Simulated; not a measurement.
# BeSe: the effect of target pressure

Crystal: BeSe.

```
Se Be
1.0
     0.00000    2.53500    2.53500
     2.53500    0.00000    2.53500
     2.53500    2.53500    0.00000
Se Be
1 1
Direct
  0.75000 0.75000 0.75000
  0.00000 0.00000 0.00000
```

Alike in all runs:

* Program: an electronic-structure code
* Task: relaxation of cell and atoms
* Functional: PBEsol
* Potentials or basis: all-electron LAPW, scalar-relativistic
* Basis error allowed: 0.001 eV/atom
* k mesh: 9 × 9 × 9
* Occupations: fermi-dirac, width 0.05 eV
* Spin: no spin polarisation

Each run relaxes the cell or the atoms first.

```tsv
target pressure	relaxed volume (Å³/atom)	gap on the mesh (eV)
0 GPa	16.86	2.55
5 GPa	15.94	2.42
10 GPa	15.20	2.31
20 GPa	?	?
30 GPa	13.28	1.93
```

Task: What does the run with target pressure 20 GPa give?

Result: Relaxed volume 14.11 Å³/atom; gap on the mesh 2.11 eV.

Worked out: In Murnaghan's law V^(-B') rises as a straight line in P. The other rows fit best with B' = 3.5, V0 = 16.86 Å³/atom and B0 = 80 GPa, which gives 14.10 Å³/atom at 20 GPa, against the run's 14.11. A parabola through the other rows of the gap on the mesh, of slope -0.0189 eV per GPa there, gives 2.10 eV, against the run's 2.11.

Caveats: an odd mesh through Γ misses points on the zone boundary, where band edges often lie; the volume moved by over 15 % (some runs).

Cost: 5 timed runs behind this (PBEsol cell relaxation; inputs of 2 atoms) took 33 to 50 s of wall time each (median 34 s), on one thread of Arm Neoverse N1. Launch command: `dft run input.yaml --threads 1 --pin off --max-ram 3072MiB --backend cpu --events-out ev --progress --plain --runs-dir out`. The hosts were shared, so the times are rough. The program was a development build.
